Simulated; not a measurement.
# LaAl₂Ge₂: the relaxed cell by functional

The starting cell is an entry of the Crystallography Open Database (2002):

```yaml
crystal:
  lattice:
    - [4.29700, 0.00000, 0.00000]
    - [-2.14850, 3.72131, 0.00000]
    - [0.00000, 0.00000, 7.01300]
  atoms:
    - { symbol: La, position: [0.00000, 0.00000, 0.00000] }
    - { symbol: Al, position: [0.33333, 0.66667, 0.63870] }
    - { symbol: Al, position: [0.66667, 0.33333, 0.36130] }
    - { symbol: Ge, position: [0.33333, 0.66667, 0.27192] }
    - { symbol: Ge, position: [0.66667, 0.33333, 0.72808] }
```

Atoms and cell were relaxed at zero pressure with plane-wave PAW DFT (one set of PAW datasets, made under PBE, for all functionals; 420 eV, r2SCAN 500 eV; 9×9×5 Γ-centred mesh, fermi-dirac occupations of width 0.100 eV; no spin polarisation, no spin-orbit coupling, no dispersion correction), keeping the symmetry (P-3m1, No. 164).

Task: How do the functionals compare with each other and with the entry?

Result: The relaxed conventional cells:

| functional | a (Å) | c (Å) | volume (Å³/atom) | formation energy (eV/atom) |
| --- | --- | --- | --- | --- |
| LDA | 4.235 | 6.905 | 21.45 | -0.510 |
| PBEsol | 4.275 | 6.949 | 22.00 | -0.492 |
| PBE | 4.330 | 7.025 | 22.81 | -0.474 |
| r2SCAN | 4.284 | 7.072 | 22.48 | -0.548 |
| the entry | 4.297 | 7.013 | 22.43 | – |

LDA gives the smallest volume and PBE the largest, 6.3 % more, the usual order, since LDA overbinds and PBE's gradient terms loosen the lattice. Against the entry's volume: LDA -4.4 %, PBEsol -1.9 %, PBE +1.7 %, r2SCAN +0.2 %; r2SCAN comes nearest. The formation energies span 0.07 eV an atom, lowest under r2SCAN.

Caveats: each relaxation keeps the start's symmetry, so a distorted cell may lie lower; computed cells are at 0 K with fixed nuclei, while the entry holds thermal expansion, often some tenths of a per cent in volume and more in soft crystals; formation energies are at zero smearing against the elements' usual phases under the same functional, gases as free molecules, uncorrected.

Timing: 5 timed runs behind this (inputs of 5 atoms) needed 28 to 49 s of wall time each (median 42 s), on 2 threads of Arm Neoverse V2. Launch command: `dft run input.yaml --threads 2 --pin off --max-ram 5632MiB --backend cpu --events-out ev --progress --plain --runs-dir out`. The hosts were shared, and the program was a development build.
